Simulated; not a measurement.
## Calculated coordination and 33S quadrupole coupling for Li6PS5I

Cell: a Materials Project structure (computed, not necessarily an observed phase).

Space group F-43m (No. 216); a = 10.3530 Å.

```
site  Wyckoff  site symmetry       x       y       z
  Li      24g           2.mm  0.7500  0.2500  0.9767
   P       4b           -43m  0.5000  0.5000  0.5000
  S8      16e            .3m  0.6148  0.6148  0.6148
 S12       4c           -43m  0.7500  0.2500  0.7500
   I       4a           -43m  0.0000  0.0000  0.0000
```

One atom of each set is listed; the run and its k-mesh use a cell of 13 atoms with edges of 7.32, 7.32, 7.32 Å.

Computed with an electronic-structure code: DFT, PBE, plane waves and PAW, with spin–orbit coupling, 420 eV cutoff, Γ-centred 5×5×5 k-points, Fermi–Dirac smearing 0.02 eV.

Q(33S) = -69.40 mb.

(1) Order the S environments from the weakest to the strongest quadrupole coupling.
A. S12: 6 Li at 2.35 Å
B. S8: 1 P at 2.06 Å, 3 Li at 2.44 Å

Results:

(1) A (0 MHz, η = –), B (33.9 MHz, η = 0.00).

An axis of threefold or higher order runs through S8, so V_zz lies along it and η is zero. S12 sits on a cubic site, where every gradient vanishes.

Time and hardware: the run behind this (13 atoms in its input) needed 2.2 min (wall time) on one thread of Arm Neoverse V2. Command: `dft run input.yaml --threads 1 --pin off --max-ram 2560MiB --backend cpu --events-out ev --progress --plain --runs-dir out`. The host was shared, and the program was a development build.
